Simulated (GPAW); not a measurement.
Runs of GPAW 26.7.0 on CaSe. Symmetry: F-43m, No. 216, cubic system. The conventional cell has a = 6.600 Å, b = 6.600 Å, c = 6.600 Å, α = 90.00°, β = 90.00°, γ = 90.00°. Se (site symmetry -43m) has 4 Ca at 2.86 Å as nearest neighbours. Ca (site symmetry -43m) has 4 Se at 2.86 Å as nearest neighbours. The cell comes from a database or a generator and needn't be the stable form of this composition.

```csv
task,level,potentials or basis,spin,cell,k mesh,smearing,band path,band points,occupations with spin-orbit coupling,spin axis theta (degrees),spin axis phi (degrees),gap on the mesh (eV),pressure (GPa)
band structure,PBEsol+D3(BJ),"PAW data sets generated in the run's folder for this functional, pw","SOC, no magnetisation",the cell as VASP's run set it,5 × 5 × 5,gaussian 0.1 eV,"GXWKGLUWLK,UX",100,fermi-dirac,90,45,2.90,-2.4
density of states,LDA,"the program's PAW data sets (release 1.2.1) made for this functional, pw",off,as given,7 × 7 × 7,fermi-dirac 0.02 eV,-,-,-,-,-,(b),-2.5
relaxation of cell and atoms,BLYP+D4,"PAW data sets generated in the run's folder for this functional, pw",off,relaxed,7 × 7 × 7,gaussian 0.05 eV,-,-,-,-,-,(a),-0.1
single point,RPBE,"the program's PAW data sets (release 1.2.1) made for this functional, pw",off,as given,7 × 7 × 7,gaussian 0.05 eV,-,-,-,-,-,3.40,1.2
```

Alike in all rows: cutoff (eV) 600.

**Question.** Fill in the values left out.

**Answer.** (a) 3.34; (b) 2.87.

Caveats: an odd mesh through Γ misses points on the zone boundary, where band edges often lie (some runs); spin-orbit coupling was added after a scalar SCF, so levels and gaps hold it while energy, forces, pressure and moments don't (some runs); this program's spin-orbit splittings come out too wide for heavy elements (some runs); the real-space grid changes only in steps as the cell moves (some runs).

A k mesh can miss the band edges, and rows without SOC leave out spin-orbit coupling on Se.

Runs at the PBE level aren't shown here.

Cost: 4 timed runs behind this (inputs of 2 atoms) took 14 to 91 s of wall time each, on one thread of Arm Neoverse V2. Of these: RPBE single point, 14 s; PBEsol+D3(BJ) band structure, 70 s; BLYP+D4 cell relaxation, 91 s. This isn't a like-for-like benchmark. The hosts were shared with other jobs, which can slow a run.
